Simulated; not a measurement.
**TaRu: equation of state**

How stiff is TaRu, and at what volume does the pressure vanish? The cell is scaled evenly, atoms carried along, and solved with PAW.

Program: an electronic-structure code. Level of theory: DFT r²SCAN, scalar-relativistic. These are calculated values, not measurements.

## Step 1: Starting point

The structure is tetragonal, space group P4/mmm (No. 123). Conventional cell: a = 3.041 Å, b = 3.041 Å, c = 3.410 Å, α = 90.00°, β = 90.00°, γ = 90.00°. Ta (site symmetry 4/mmm) is surrounded by 8 Ru at 2.74 Å and 4 Ta at 3.04 Å. Around Ru (site symmetry 4/mmm) lie 8 Ta at 2.74 Å and 4 Ru at 3.04 Å.

As a file:

```
Ta Ru
1.0
     3.04096    0.00000    0.00000
     0.00000    3.04096    0.00000
     0.00000    0.00000    3.40983
Ta Ru
1 1
Cartesian
  1.5205 1.5205 1.7049
  0.0000 0.0000 0.0000
```

The cell is one relaxed in the Materials Project, used as it stands.

Atoms are numbered in the order of the input: Ta1, Ru2.

## Step 2: Volume × 0.9405, PAW

Input file input.yaml:

```yaml
crystal:
  lattice:
    - [2.9794126016, 0.0, 0.0]
    - [0.0, 2.9794126016, 0.0]
    - [0.0, 0.0, 3.3408190251]
  atoms:
    - { symbol: Ta, position: [0.5, 0.5, 0.5] }
    - { symbol: Ru, position: [0.0, 0.0, 0.0] }
kpoints:
  mp_grid: { grid: [11, 11, 10] }
scf:
  occupations: { method: fermi_dirac, width: 0.05 }
hamiltonian:
  xc: r2scan
  pseudopotentials: { kind: paw }
output:
  forces: true
  stress: true
  eigenvalues: true
  efg: { contact_densities: true }
```

Started as:

```sh
dft run input.yaml --threads 1 --pin off --max-ram 2048MiB --backend cpu --events-out ev --progress --plain --runs-dir out
```

Standard output, cut to the lines that bear on the results:

```text
Ru, Ta: output.efg is read without spin–orbit coupling, which moves field gradients at and beside such atoms by some per cent and up to a factor of two; PAW files take it under magnetization.noncollinear and magnetization.spin_orbit
[...]
Pseudopotentials: kind: paw
Pseudopotential: Ta, paw, valence charge 13, recommended cutoff 500 eV (meta_gga)
Pseudopotential: Ru, paw, valence charge 16, recommended cutoff 500 eV (meta_gga)
Functional definition: r2SCAN
[...]
Crystal: 2 atoms, lattice volume = 29.656 Å³
Basis set: ecut = 500 eV, 749 PW (Γ), exchange–correlation on 96×96×100 points (64 copies of the dense FFT grid, shifted against one another)
Bands: 19, of which v1, the nominal top of the filled ones, is band 15 counted from 1 (14 counted from 0)
Symmetry: 16 space group operations
Space group: P4/mmm (ITA 123), of the structure as read, at distance tolerance 3.1e-5 Å
k-points: 126 of 1210
[...]
SCF iter   1: F=—  HF=-15835.604456 eV  |F-HF|=—  |Δ(HF+E_count)|=         —  Δρ=8.62e-3  dr2=1.32e-2  dr2_τ=3.61e-2  ethr=1.77e-3  ⟨swp⟩=5.6  Hψ=11039  notcnv=0
[...]
SCF iter   9: F=-15835.632783 eV  HF=-15835.632783 eV  |F-HF|=4.02e-9  |Δ(HF+E_count)|=   1.66e-9  Δρ=3.99e-6  dr2=6.06e-9  dr2_τ=2.09e-10  ethr=3.45e-10  ⟨swp⟩=3.7  Hψ=9407  notcnv=0
[...]
SCF converged after 9 iterations
Free energy (F): -15835.632783 eV
[...]
E sigma→0 (E₀):  -15835.623756 eV
Entropy (-TS):   -0.018053 eV (-9.027 meV/atom)
Fermi energy:    22.970565 eV
[...]
--- Forces (eV/Å), atoms counted from 1 ---
  atom   1  Ta     0.00000000    -0.00000000     0.00000000
  atom   2  Ru     0.00000000     0.00000000     0.00000000
[...]
--- Stress (GPa, compression-positive) ---
       18.708998       0.000000       0.000000
        0.000000      18.708998       0.000000
        0.000000       0.000000      17.039521
  P = ⅓ Tr σ = 18.1525 GPa (181.525 kbar)
--- Band table (eV; the first three rows and the last of 126) ---
  k-point 0: bands = ["-52.2509", "-47.2033", "-21.5078", "-21.4159", "-21.4159", "-12.9944", "-12.8107", "-12.8107", "13.5590", "16.3067", "16.5973", "20.2646", "20.2646", "21.3085", "23.4521", "25.1147", "27.9007", "27.9757", "27.9757"]
[...]
```

Wall time 8.7 s (1 thread, shared host).

Read from it: pressure 18.15 GPa; no gap.

## Step 3: Volume × 0.97, PAW

input.yaml: that of step 2 with these lines changed.

```diff
@@ -2,5 +2,5 @@
   lattice:
-    - [2.9794126016, 0.0, 0.0]
-    - [0.0, 2.9794126016, 0.0]
-    - [0.0, 0.0, 3.3408190251]
+    - [3.0102435078, 0.0, 0.0]
+    - [0.0, 3.0102435078, 0.0]
+    - [0.0, 0.0, 3.3753897583]
   atoms:
```

Started as:

```sh
dft run input.yaml --threads 1 --pin off --max-ram 2048MiB --backend cpu --events-out ev --progress --plain --runs-dir out
```

Standard output, cut to the lines that bear on the results:

```text
Ru, Ta: output.efg is read without spin–orbit coupling, which moves field gradients at and beside such atoms by some per cent and up to a factor of two; PAW files take it under magnetization.noncollinear and magnetization.spin_orbit
[...]
[... 4 set-up lines as earlier in the session ...]
[...]
Crystal: 2 atoms, lattice volume = 30.586 Å³
Basis set: ecut = 500 eV, 805 PW (Γ), exchange–correlation on 96×96×100 points (64 copies of the dense FFT grid, shifted against one another)
Bands: 19, of which v1, the nominal top of the filled ones, is band 15 counted from 1 (14 counted from 0)
[... 2 set-up lines as earlier in the session ...]
[...]
SCF iter   7: F=-15835.708643 eV  HF=-15835.708643 eV  |F-HF|=6.60e-8  |Δ(HF+E_count)|=   2.54e-8  Δρ=1.34e-5  dr2=9.53e-8  dr2_τ=3.43e-9  ethr=3.45e-10  ⟨swp⟩=3.8  Hψ=9706  notcnv=0
[...]
SCF converged after 7 iterations
Free energy (F): -15835.708643 eV
[...]
E sigma→0 (E₀):  -15835.699719 eV
Entropy (-TS):   -0.017849 eV (-8.924 meV/atom)
Fermi energy:    22.166068 eV
[...]
--- Forces (eV/Å), atoms counted from 1 ---
  atom   1  Ta     0.00000000     0.00000000     0.00000000
  atom   2  Ru     0.00000000     0.00000000     0.00000000
[...]
--- Stress (GPa, compression-positive) ---
        8.596209       0.000000       0.000000
        0.000000       8.596209       0.000000
        0.000000       0.000000       7.485752
  P = ⅓ Tr σ = 8.2261 GPa (82.261 kbar)
--- Band table (eV; the first three rows and the last of 126) ---
  k-point 0: bands = ["-53.0080", "-48.0860", "-22.2441", "-22.1738", "-22.1738", "-13.8634", "-13.6922", "-13.6922", "12.9085", "15.7841", "16.0603", "19.5678", "19.5678", "20.5607", "22.6508", "24.2402", "26.9065", "26.9704", "26.9704"]
[...]
```

Wall time 8.2 s (1 thread, shared host).

Result: pressure 8.23 GPa; no gap.

## Step 4: Volume × 1.03, PAW

input.yaml: that of step 3 with these lines changed.

```diff
@@ -2,5 +2,5 @@
   lattice:
-    - [3.0102435078, 0.0, 0.0]
-    - [0.0, 3.0102435078, 0.0]
-    - [0.0, 0.0, 3.3753897583]
+    - [3.0710728968, 0.0, 0.0]
+    - [0.0, 3.0710728968, 0.0]
+    - [0.0, 0.0, 3.4435978272]
   atoms:
```

Started as:

```sh
dft run input.yaml --threads 1 --pin off --max-ram 2048MiB --backend cpu --events-out ev --progress --plain --runs-dir out
```

Standard output, cut to the lines that bear on the results:

```text
Ru, Ta: output.efg is read without spin–orbit coupling, which moves field gradients at and beside such atoms by some per cent and up to a factor of two; PAW files take it under magnetization.noncollinear and magnetization.spin_orbit
[...]
[... 4 set-up lines as earlier in the session ...]
[...]
Crystal: 2 atoms, lattice volume = 32.478 Å³
Basis set: ecut = 500 eV, 821 PW (Γ), exchange–correlation on 96×96×108 points (64 copies of the dense FFT grid, shifted against one another)
Bands: 19, of which v1, the nominal top of the filled ones, is band 15 counted from 1 (14 counted from 0)
[... 1 set-up line as earlier in the session ...]
Space group: P4/mmm (ITA 123), of the structure as read, at distance tolerance 3.2e-5 Å
[...]
SCF iter   8: F=-15835.705559 eV  HF=-15835.705559 eV  |F-HF|=6.31e-9  |Δ(HF+E_count)|=   7.31e-9  Δρ=4.74e-6  dr2=9.29e-9  dr2_τ=6.98e-10  ethr=3.45e-10  ⟨swp⟩=3.0  Hψ=8545  notcnv=0
[...]
SCF converged after 8 iterations
Free energy (F): -15835.705559 eV
[...]
E sigma→0 (E₀):  -15835.696895 eV
Entropy (-TS):   -0.017327 eV (-8.664 meV/atom)
Fermi energy:    20.670318 eV
[...]
--- Forces (eV/Å), atoms counted from 1 ---
  atom   1  Ta     0.00000000     0.00000000     0.00000000
  atom   2  Ru    -0.00000000     0.00000000     0.00000000
[...]
--- Stress (GPa, compression-positive) ---
       -7.898965       0.000000       0.000000
        0.000000      -7.898965       0.000000
        0.000000       0.000000      -7.954679
  P = ⅓ Tr σ = -7.9175 GPa (-79.175 kbar)
--- Band table (eV; the first three rows and the last of 126) ---
  k-point 0: bands = ["-54.4191", "-49.7415", "-23.6199", "-23.5863", "-23.5863", "-15.4910", "-15.3441", "-15.3441", "11.7163", "14.8026", "15.0519", "18.2659", "18.2659", "19.1657", "21.1502", "22.6069", "25.0500", "25.0967", "25.0967"]
[...]
```

Wall time 9.5 s (1 thread, shared host).

Read from it: pressure -7.92 GPa; no gap.

## Step 5: Volume × 1.06, PAW

input.yaml: that of step 4 with these lines changed.

```diff
@@ -2,5 +2,5 @@
   lattice:
-    - [3.0710728968, 0.0, 0.0]
-    - [0.0, 3.0710728968, 0.0]
-    - [0.0, 0.0, 3.4435978272]
+    - [3.1006042555, 0.0, 0.0]
+    - [0.0, 3.1006042555, 0.0]
+    - [0.0, 0.0, 3.4767113762]
   atoms:
```

Started as:

```sh
dft run input.yaml --threads 1 --pin off --max-ram 2048MiB --backend cpu --events-out ev --progress --plain --runs-dir out
```

Standard output, cut to the lines that bear on the results:

```text
Ru, Ta: output.efg is read without spin–orbit coupling, which moves field gradients at and beside such atoms by some per cent and up to a factor of two; PAW files take it under magnetization.noncollinear and magnetization.spin_orbit
[...]
[... 4 set-up lines as earlier in the session ...]
[...]
Crystal: 2 atoms, lattice volume = 33.424 Å³
Basis set: ecut = 500 eV, 821 PW (Γ), exchange–correlation on 96×96×108 points (64 copies of the dense FFT grid, shifted against one another)
Bands: 19, of which v1, the nominal top of the filled ones, is band 15 counted from 1 (14 counted from 0)
[... 2 set-up lines as earlier in the session ...]
[...]
SCF iter   8: F=-15835.639531 eV  HF=-15835.639531 eV  |F-HF|=2.24e-10  |Δ(HF+E_count)|=   1.64e-9  Δρ=2.54e-6  dr2=1.20e-9  dr2_τ=1.85e-10  ethr=3.45e-10  ⟨swp⟩=4.5  Hψ=8135  notcnv=0
[...]
SCF converged after 8 iterations
Free energy (F): -15835.639531 eV
[...]
E sigma→0 (E₀):  -15835.630900 eV
Entropy (-TS):   -0.017261 eV (-8.630 meV/atom)
Fermi energy:    19.983002 eV
[...]
--- Forces (eV/Å), atoms counted from 1 ---
  atom   1  Ta     0.00000000    -0.00000000    -0.00000000
  atom   2  Ru    -0.00000000     0.00000000     0.00000000
[...]
--- Stress (GPa, compression-positive) ---
      -14.385004      -0.000000       0.000000
       -0.000000     -14.385004      -0.000000
        0.000000      -0.000000     -14.068487
  P = ⅓ Tr σ = -14.2795 GPa (-142.795 kbar)
--- Band table (eV; the first three rows and the last of 126) ---
  k-point 0: bands = ["-55.0684", "-50.5059", "-24.2546", "-24.2361", "-24.2361", "-16.2423", "-16.1061", "-16.1061", "11.1775", "14.3480", "14.5852", "17.6658", "17.6658", "18.5237", "20.4579", "21.8549", "24.1965", "24.2362", "24.2362"]
[...]
```

Run time: 9.3 s. Hardware: 1 thread, shared host.

In short: pressure -14.28 GPa; no gap.

## Step 6: Fits

The rows at scale 1 come from earlier runs of the unscaled cell with the same settings.

| method | volume (Å³/atom) | F above the lowest (meV/atom) | pressure (GPa) |
| --- | --- | --- | --- |
| PAW | 14.828 | 49.1 | 18.15 |
| PAW | 15.293 | 11.1 | 8.23 |
| PAW | 15.766 | 0.0 | -0.47 |
| PAW | 16.239 | 12.7 | -7.92 |
| PAW | 16.712 | 45.7 | -14.28 |

## Step 7: Outcome

```
                     quantity           value
     equilibrium volume (PAW)  15.739 Å³/atom
           bulk modulus (PAW)         269 GPa
its pressure derivative (PAW)             4.1
```

In words: By PAW, the pressure vanishes at 15.74 Å³/atom (-0.2 % from the starting cell) and the bulk modulus there is 269 GPa (Birch-Murnaghan, third order). Shape and positions are held, so a fully relaxed modulus can be lower. No thermal or zero-point expansion is included. Spin-orbit coupling is left out, though the cell holds Ta.
